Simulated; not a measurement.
InHg under strong compression

```
CELL_PARAMETERS angstrom
1.82579 1.05412 4.44260
-1.82579 1.05412 4.44260
0.00000 -2.10824 4.44260
ATOMIC_POSITIONS crystal
In 0.50000 0.50000 0.50000
Hg 0.00000 0.00000 0.00000
```

The base volume is that of a database entry, so it needn't be at zero pressure; the structure needn't be the stable phase, at rest or compressed.

Its volume is scaled at fixed shape and fractional positions.

Computed with an electronic-structure code; functional PBEsol, scalar-relativistic. Settings: a Γ-centred 12×12×12 k mesh, Fermi–Dirac smearing of 0.05 eV, no spin polarisation. Methods: LAPW: all electrons, basis error target 1 meV/atom; PAW: frozen-core files, cutoff 420 eV; crystal datasets: all electrons, by PAW datasets that the program makes for each cell.

Energies are extrapolated to zero smearing and count from the unscaled cell; pressure is positive in compression; gaps take the mesh and a band path. No temperature or zero-point motion is included.

Spin–orbit coupling is left out, which matters for the heavy atoms. The PAW files were made under PBE.

```json
{"V/V0": "1.00", "V (Å³/atom)": "25.65", "P LAPW (GPa)": "?", "ΔE LAPW (eV/atom)": "0.000", "P PAW − LAPW (GPa)": "-0.01", "ΔE PAW − LAPW (meV/atom)": "0.0"}
{"V/V0": "0.90", "V (Å³/atom)": "23.09", "P LAPW (GPa)": "3.23", "ΔE LAPW (eV/atom)": "0.008", "P PAW − LAPW (GPa)": "-0.01", "ΔE PAW − LAPW (meV/atom)": "-0.1"}
{"V/V0": "0.80", "V (Å³/atom)": "20.52", "P LAPW (GPa)": "?", "ΔE LAPW (eV/atom)": "0.131", "P PAW − LAPW (GPa)": "-0.01", "ΔE PAW − LAPW (meV/atom)": "-0.2"}
{"V/V0": "0.75", "V (Å³/atom)": "19.24", "P LAPW (GPa)": "22.5", "ΔE LAPW (eV/atom)": "0.272", "P PAW − LAPW (GPa)": "-0.01", "ΔE PAW − LAPW (meV/atom)": "-0.3"}
```

(1) Give the missing entry: row "1.00", column "P LAPW (GPa)".

(2) What belongs in the row "0.80", column "P LAPW (GPa)"?

(3) From the table, what is the rise of the enthalpy H = E + pV up to the last row, and how stiff is the crystal between the last two rows?

(4) At the smallest volume, how far do crystal datasets lie from LAPW in pressure?

(5) How do the Löwdin populations by LAPW change from the unscaled cell to the last row?

Results:

(1) -1.59.

(2) 13.43.

(3) ΔH = 0.272 eV + (22.5 GPa × 19.24 Å³ + 1.59 GPa × 25.65 Å³) × 0.006242 eV/(GPa·Å³) = 3.22 eV/atom, of which pV makes 92 %. The mean bulk modulus there is −ΔP/Δln V = 140 GPa.

(4) crystal datasets: +0.01 GPa, on a LAPW pressure of 22.5 GPa.

(5) In 5s 1.63 → 1.42, In 5p 2.16 → 2.57, Hg 6s 1.21 → 1.06, Hg 5d 9.90 → 9.85 electrons an atom. These are projections on the shells that the free atoms fill; 0.14 e a cell lies outside them at the start and 0.16 e at the end.

Cost: 9 timed runs behind this (inputs of 2 atoms) needed 9.3 to 78 s of wall time each (median 27 s), on one thread of Arm Neoverse V2. Launch command: `dft run input.yaml --threads 1 --pin off --max-ram 2048MiB --backend cpu --events-out ev --progress --plain --runs-dir out`. The hosts were shared, so the times are rough. The program was a development build.
